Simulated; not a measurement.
Runs of the program on AlP. The structure is cubic, space group F-43m (No. 216). The conventional cell has a = 5.451 Å, b = 5.451 Å, c = 5.451 Å, α = 90.00°, β = 90.00°, γ = 90.00°. P (site symmetry -43m) has 4 Al at 2.36 Å as nearest neighbours. Around Al (site symmetry -43m) lie 4 P at 2.36 Å.

| task | level | cell | cutoff (eV) | points for each segment of the path | gap on the mesh (eV) | pressure (GPa) |
| --- | --- | --- | --- | --- | --- | --- |
| relaxation of cell and atoms | PBE0 | relaxed | 420 | - | 2.99 | 0.0 |
| band structure | PBE0 | as given | 420 | 4 | 2.96 | (a) |
| band structure | HSE06 | as given | 420 | 4 | 2.26 | (c) |
| band structure | B3LYP | as given | 420 | 4 | 2.95 | (b) |
| band structure | r2SCAN50 | as given | 500 | 4 | 4.45 | 0.0 |

Alike in all rows: potentials or basis built-in PAW; no spin polarisation; k mesh 4 × 4 × 4; smearing fermi-dirac 0.05 eV; the mesh is coarse, so values aren't converged.

Task: Fill in the values left out.

Result: (a) 1.5; (b) 3.6; (c) 1.7.

Caveats: all runs use coarse meshes; the PAW data sets come from PBE, with cores solved anew for the run's functional, which leaves a small shift of forces and pressure; the thresholds are loose for stress (some runs); the plane-wave basis is chosen anew once the cell has moved, so the energies of steps on either side of that aren't comparable (some runs).

A k mesh can miss the band edges.

Timing: 5 timed runs behind this (inputs of 2 atoms) needed 21 to 43 s of wall time each (median 24 s), on 2 threads of AMD EPYC 7R13 (Zen 3) or Arm Neoverse V1, plus one NVIDIA H100 GPU for 4 of the runs. For example: HSE06 band structure, 21 s on one NVIDIA H100 GPU, with 2 threads; PBE0 cell relaxation, 43 s on one NVIDIA H100 GPU, with 2 threads. This isn't a like-for-like benchmark. The hosts were shared with other jobs. The program was a development build.
